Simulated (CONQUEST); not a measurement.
# TaRu (P4/mmm) in CONQUEST: equation of state

How stiff is TaRu in PBE, and what volume does it want? The cell is scaled to several volumes.

Everything below comes from runs of CONQUEST 1.3. Logs are shortened: lines on timing, memory, paths and dates and some standing lists are left out, and cuts for length are marked.

## Step 1: Starting point

The structure is tetragonal, space group P4/mmm (No. 123). The conventional cell has a = 3.053 Å, b = 3.053 Å, c = 3.389 Å, α = 90.00°, β = 90.00°, γ = 90.00°. Ta (site symmetry 4/mmm) has 8 Ru at 2.74 Å and 4 Ta at 3.05 Å as nearest neighbours. Ru (site symmetry 4/mmm) is surrounded by 8 Ta at 2.74 Å and 4 Ru at 3.05 Å.

## Step 2: Equation of state, PBE, 14.85 Å³/atom (volume scaled by 0.94)

File Conquest_input:

```
IO.Title TaRu
IO.Coordinates coords.dat
IO.FractionalAtomicCoords T
IO.Iprint 2
IO.Iprint_init 1
General.NumberOfSpecies 2
General.PseudopotentialType hamann
AtomMove.TypeOfRun static
AtomMove.FullStress T
Grid.PointsAlongX 32
Grid.PointsAlongY 32
Grid.PointsAlongZ 32
DM.SolutionMethod diagon
Diag.MPMesh T
Diag.GammaCentred T
Diag.MPMeshX 9
Diag.MPMeshY 9
Diag.MPMeshZ 8
Diag.kT 0.00183747
minE.SCTolerance 1e-6
SC.MaxIters 100
IO.AtomChargeOutput T
%block ChemicalSpeciesLabel
1 180.950 Ta
2 101.070 Ru
%endblock
```

File coords.dat:

```
    5.6515593043     0.0000000000     0.0000000000
    0.0000000000     5.6515593043     0.0000000000
    0.0000000000     0.0000000000     6.2735455231
2
  0.5000000000   0.5000000000   0.5000000000 1 T T T
  0.0000000000   0.0000000000   0.0000000000 2 T T T
```

Potentials or basis: PseudoDojo NC PBE, DZP, grid of 32 × 32 × 32 points.

On the command line:

```sh
$ OMP_NUM_THREADS=1 Conquest
```

The program printed:

```text
Simulation cell dimensions:     5.6516 a0 x     5.6516 a0 x     6.2735 a0

      Atomic coordinates (a0)
         Atom         X         Y         Z  Species
            1    2.8258    2.8258    3.1368        1
            2    0.0000    0.0000    0.0000        2

         Monkhorst-Pack mesh:   9 x   9 x   8 gamma-centred
        This calculation includes non-local pseudopotentials,
         with a maximum core radius of      7.92748506

    Job title: TaRu
    Job to be run: static calculation

[... 5 lines left out ...]
      Using Fermi-Dirac smearing

    Integration grid size:     32 x   32 x   32

    Integration grid spacing:  0.177 a0 x 0.177 a0 x 0.196 a0

    Number of species:  2
    --------------------------------------------------------
    |   #  mass (au)  Charge (e)  SF Rad (a0)  NSF  Label  |
    --------------------------------------------------------
    |   1    180.950      13.000        8.038   19  Ta     |
    |   2    101.070      16.000        8.234   19  Ru     |
    --------------------------------------------------------
          SCF tolerance:                 0.00000100
          SCF iterations:               100

    The functional used will be GGA PBE96

           radial cut-off to be used is taken to be max PAO cut-off radius for this species:    7.792311

           greatest ang. mom. for making density from PAOs:  2

           radial cut-off to be used is taken to be max PAO cut-off radius for this species:    7.927485

           greatest ang. mom. for making density from PAOs:  2
    Minimum blocs/proc is      512. Maximum blocs/proc is      512
    set_atom_dens: In set_atomic_density, electrons :      29.000000000000
 matrix_size & matrix_size_padH =           38          38

    Screened ion int: energy:    -123.953554776618 Ha

    new_SC_potl: Starting.  Tolerance:  0.10000E-05

    PulayMixSC: Starting Pulay mixing, A_up =  0.500 A_dn =  0.500
    PulayMixSC: Spin non-polarised calculation.
          Harris-Foulkes Energy            :      -166.209987992863148 Ha
          GroundState Energy (E-(1/2)TS)   :      -166.210305001760219 Ha
          Free Energy (E-TS)               :      -166.210622010657289 Ha
          DFT Total Energy                 :      -166.102709435336948 Ha
          Total number of electrons        :        28.999999999999432
    PulayMixSC: Pulay iteration     1 residual:              0.56186E-02
          Harris-Foulkes Energy            :      -166.241222864286982 Ha
          GroundState Energy (E-(1/2)TS)   :      -166.241486014294310 Ha
          Free Energy (E-TS)               :      -166.241749164301666 Ha
          DFT Total Energy                 :      -165.867639154403633 Ha
          Total number of electrons        :        29.000012544416087
    PulayMixSC: Pulay iteration     2 residual:              0.72608E-02
          Harris-Foulkes Energy            :      -166.187032078608354 Ha
          GroundState Energy (E-(1/2)TS)   :      -166.187375043928967 Ha
          Free Energy (E-TS)               :      -166.187718009249579 Ha
          DFT Total Energy                 :      -166.130904307409935 Ha
          Total number of electrons        :        29.000015739631515
    PulayMixSC: Pulay iteration     3 residual:              0.31915E-02
          Harris-Foulkes Energy            :      -166.178755227988745 Ha
          GroundState Energy (E-(1/2)TS)   :      -166.179135122704992 Ha
          Free Energy (E-TS)               :      -166.179515017421210 Ha
          DFT Total Energy                 :      -166.177716456073512 Ha
          Total number of electrons        :        29.000024204658541
    PulayMixSC: Pulay iteration     4 residual:              0.50208E-03
          Harris-Foulkes Energy            :      -166.178587084518085 Ha
          GroundState Energy (E-(1/2)TS)   :      -166.178981198731776 Ha
          Free Energy (E-TS)               :      -166.179375312945467 Ha
          DFT Total Energy                 :      -166.178451663706255 Ha
          Total number of electrons        :        29.000026929321130
    PulayMixSC: Pulay iteration     5 residual:              0.15184E-03
          Harris-Foulkes Energy            :      -166.178566820522519 Ha
          GroundState Energy (E-(1/2)TS)   :      -166.178959883135917 Ha
          Free Energy (E-TS)               :      -166.179352945749343 Ha
          DFT Total Energy                 :      -166.178548264528160 Ha
          Total number of electrons        :        29.000026671454883
    PulayMixSC: Pulay iteration     6 residual:              0.54014E-04
          Harris-Foulkes Energy            :      -166.178565256518141 Ha
          GroundState Energy (E-(1/2)TS)   :      -166.178957471452861 Ha
          Free Energy (E-TS)               :      -166.179349686387582 Ha
          DFT Total Energy                 :      -166.178565245716669 Ha
          Total number of electrons        :        29.000028407704377
    PulayMixSC: Pulay iteration     7 residual:              0.33029E-05
          Harris-Foulkes Energy            :      -166.178564883219991 Ha
          GroundState Energy (E-(1/2)TS)   :      -166.178957082515751 Ha
          Free Energy (E-TS)               :      -166.179349281811483 Ha
          DFT Total Energy                 :      -166.178564879519200 Ha
          Total number of electrons        :        29.000029112092371
    PulayMixSC: Pulay iteration     8 residual:              0.88951E-06
    PulayMixSC: Reached SCF tolerance of  0.88951E-06 after      8 iterations
      | Number of electrons      =        29.000029
      |* band energy as 2Tr[K.H] =       -35.873963784666813 Ha
      |  screened ion-ion energy =      -123.953554776617793 Ha
      |  Ha correction           =         1.276630696148795 Ha
      |  XC correction           =        -7.627668257015348 Ha
      | GS Energy as E-(1/2)TS   =      -166.178957082515751 Ha
      | Free Energy as E-TS      =      -166.179349281811483 Ha
      |* Harris-Foulkes energy   =      -166.178564883219991 Ha
      |* DFT total energy        =      -166.178564879519200 Ha
      |  estimated accuracy      =        -0.000000003700791 Ha

    force: Forces on atoms (Ha/a0)
    force:  Atom   X              Y              Z
    force:     1  -0.0000000000   0.0000000000  -0.0000000000
    force:     2   0.0000000000   0.0000000000  -0.0000000000

    force: Maximum force :        0.00000000(Ha/a0) on atom         2 in z direction
    force: Force Residual:        0.00000000 Ha/a0
    force: Total stress:        -25.34756428     0.00000000     0.00000000 GPa
                             0.00000000   -25.34756428     0.00000000
                             0.00000000     0.00000000   -25.35777823
    force: Average pressure:     25.35096893 GPa

    force: Finished force
    get_E_and_F: Change in energy during last step of electronic optimisation:  0.37330E-06

    BIBLIOGRAPHY: Please consider citing the following references in the conquest.bib file

    CONQUEST:         Bowler2002pt, Miyazaki2004, Nakata2020
    Basis:            Bowler2019
    DM:               Bowler:2006xr
    Pseudopotentials: Hamann2013, Bowler2019
    XC functional:    Perdew1996
```

Wall time 68 s (1 thread of AMD EPYC 9R45 (Zen 5), shared host); peak memory 0.59 GiB.

Results:

| Property | Result |
| --- | --- |
| Free energy | -4521.9705 eV |
| Pressure | 25.4 GPa |
| Band gap on the k mesh | none (metal or under the smearing width) |
| Mulliken charges | Ta +0.64; Ru -0.64 e |

Caveat: Mulliken charges move with the basis; the basis of atomic orbitals isn't converged, which shifts pressures, moduli and gaps.

(Part 1 of 2 ends here.)
